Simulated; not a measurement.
## Could SiO$_{2}$ exist in this structure?

Plane-wave DFT with scalar-relativistic PAW potentials. The crystal relaxes under PBE to R32 with a = 8.040 Å, c = 7.896 Å, 16.37 Å³/atom. No spin polarisation. This form isn't the usual stable structure of the compound.

```
Si O
1.0
     4.02004    2.32097    2.63189
    -4.02004    2.32097    2.63189
     0.00000   -4.64194    2.63189
Si O
3 6
Direct
  0.71468 0.28532 0.50000
  0.50000 0.71468 0.28532
  0.28532 0.50000 0.71468
  0.30935 0.69065 0.50000
  0.50000 0.30935 0.69065
  0.69065 0.50000 0.30935
  0.00000 0.33402 0.66598
  0.66598 0.00000 0.33402
  0.33402 0.66598 0.00000
```

Test it against the elements, against displacements at the zone centre and against strain.

- Energy over the elements: -2.759 eV/atom (PBE, standard states in the same functional, gases uncorrected)
- Optical modes at Γ: all 24 real, 42 to 1160 cm⁻¹ (LDA, without the LO-TO term)
- Least eigenvalue of the elastic tensor: 8 GPa (LDA)

It passes all three tests. So it is a local minimum against everything tried and bound against the elements. Modes at other wave vectors, other structures and decomposition into other compounds weren't tested here. The modes and the tensor belong to cells relaxed at their own level (15.75 Å³/atom for the tensor), not to the cell shown; modes and shear constants soften as a cell grows, so the larger cell shown may fail a test that the smaller one passes.

Time and hardware: 7 timed runs behind this took 0.87 s to 2 min of wall time each (median 39 s), on 1 to 4 threads of various AMD EPYC, Arm Neoverse and Intel Xeon processors (where recorded). Of these: PBE cell relaxation (9 atoms), 61 s on 2 threads; LDA phonon run, 98 s on 4 threads; LDA elastic-constant run (9 atoms), 2 min on 4 threads. This isn't a like-for-like benchmark. Some hosts were shared, and the program was a development build.
